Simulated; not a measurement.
CaHI: ab initio molecular dynamics

These are results of DFT PBE+D3(BJ), scalar-relativistic, plane waves, PAW, not measurements. Settings: plane waves to 420 eV, k-mesh 2×1×2 (shifted by 0.5, 0.0, 0.5 steps), Fermi–Dirac smearing 0.02 eV. The mesh is coarse. Spin–orbit coupling is left out, which matters for the heavy elements here. No spin polarisation.

18 atoms, starting at 1.00 times the perfect crystal's volume (space group P4/nmm, the cell as given, not relaxed at this level); Langevin thermostat at 200 K (friction 0.005 fs⁻¹), fixed cell; 36 steps of 0.5 fs. The run is short and not equilibrated.

First frame:

```yaml
crystal:
  lattice:
    - [-4.07100, -4.07100, 0.00000]
    - [0.00000, 0.00000, 8.94100]
    - [-4.07100, 8.14200, 0.00000]
  atoms:
    - { symbol: Ca, position: [0.50000, 0.16000, 0.50000] }
    - { symbol: Ca, position: [0.16667, 0.16000, 0.83333] }
    - { symbol: Ca, position: [0.83333, 0.16000, 0.16667] }
    - { symbol: Ca, position: [0.33333, 0.84000, 0.16667] }
    - { symbol: Ca, position: [0.00000, 0.84000, 0.50000] }
    - { symbol: Ca, position: [0.66667, 0.84000, 0.83333] }
    - { symbol: H, position: [0.66667, 0.00000, 0.33333] }
    - { symbol: H, position: [0.33333, 0.00000, 0.66667] }
    - { symbol: H, position: [0.00000, 0.00000, 0.00000] }
    - { symbol: H, position: [0.16667, 0.00000, 0.33333] }
    - { symbol: H, position: [0.83333, 0.00000, 0.66667] }
    - { symbol: H, position: [0.50000, 0.00000, 0.00000] }
    - { symbol: I, position: [0.50000, 0.67500, 0.50000] }
    - { symbol: I, position: [0.16667, 0.67500, 0.83333] }
    - { symbol: I, position: [0.83333, 0.67500, 0.16667] }
    - { symbol: I, position: [0.33333, 0.32500, 0.16667] }
    - { symbol: I, position: [0.00000, 0.32500, 0.50000] }
    - { symbol: I, position: [0.66667, 0.32500, 0.83333] }
```

```
Mean temperature over the second half                                                                                                                                                                                                                       : 196 K
Mean pressure over the second half (kinetic part included)                                                                                                                                                                                                  : -2.3 GPa
Mean potential energy above the perfect crystal (as given, at volume ratio 1; besides heat the difference comes from the crystal's own forces of up to 0.93 eV/Å and pressure of -2.5 GPa; its own run had another smearing, without effect beside its gap) : -1 meV/atom
Mean-square drift of Ca from first to last step (mean shift of all atoms removed)                                                                                                                                                                           : 0.00 Å²
Mean-square drift of H from first to last step (mean shift of all atoms removed)                                                                                                                                                                            : 0.02 Å²
Mean-square drift of I from first to last step (mean shift of all atoms removed)                                                                                                                                                                            : 0.00 Å²
```

Along the run (potential energy from its first value; pressure with the kinetic part):

| t (fs) | T (K) | ΔE_pot (meV/atom) | P (GPa) |
| --- | --- | --- | --- |
| 0.0 | 189 | 0.0 | -2.4 |
| 0.5 | 190 | 0.0 | -2.4 |
| 1.0 | 186 | -0.1 | -2.4 |
| 1.5 | 186 | -0.1 | -2.4 |
| 2.0 | 183 | 0.0 | -2.4 |
| 2.5 | 181 | 0.0 | -2.4 |
| 3.0 | 183 | 0.1 | -2.4 |
| 3.5 | 180 | 0.2 | -2.4 |
| 4.0 | 180 | 0.3 | -2.4 |
| 4.5 | 178 | 0.4 | -2.4 |
| 5.0 | 175 | 0.5 | -2.4 |
| 5.5 | 174 | 0.6 | -2.4 |
| 6.0 | 173 | 0.7 | -2.4 |
| 6.5 | 174 | 0.8 | -2.4 |
| 7.0 | 179 | 0.9 | -2.4 |
| 7.5 | 176 | 1.0 | -2.4 |
| 8.0 | 170 | 1.0 | -2.4 |
| 8.5 | 175 | 1.1 | -2.4 |
| 9.0 | 181 | 1.1 | -2.4 |
| 9.5 | 184 | 1.1 | -2.4 |
| 10.0 | 184 | 1.0 | -2.3 |
| 10.5 | 183 | 0.9 | -2.3 |
| 11.0 | 183 | 0.8 | -2.3 |
| 11.5 | 179 | 0.7 | -2.3 |
| 12.0 | 178 | 0.5 | -2.3 |
| 12.5 | 183 | 0.3 | -2.3 |
| 13.0 | 189 | 0.0 | -2.3 |
| 13.5 | 186 | -0.2 | -2.3 |
| 14.0 | 187 | -0.6 | -2.3 |
| 14.5 | 192 | -1.0 | -2.3 |
| 15.0 | 194 | -1.4 | -2.3 |
| 15.5 | 200 | -1.9 | -2.3 |
| 16.0 | 212 | -2.4 | -2.3 |
| 16.5 | 218 | -2.9 | -2.3 |
| 17.0 | 224 | -3.4 | -2.3 |
| 17.5 | 229 | -3.9 | -2.3 |
| 18.0 | 231 | -4.4 | -2.3 |

Cost: 1 run of about 7.7 core-minutes (earlier runs that led there not counted), on Arm Neoverse N1 (shared hosts).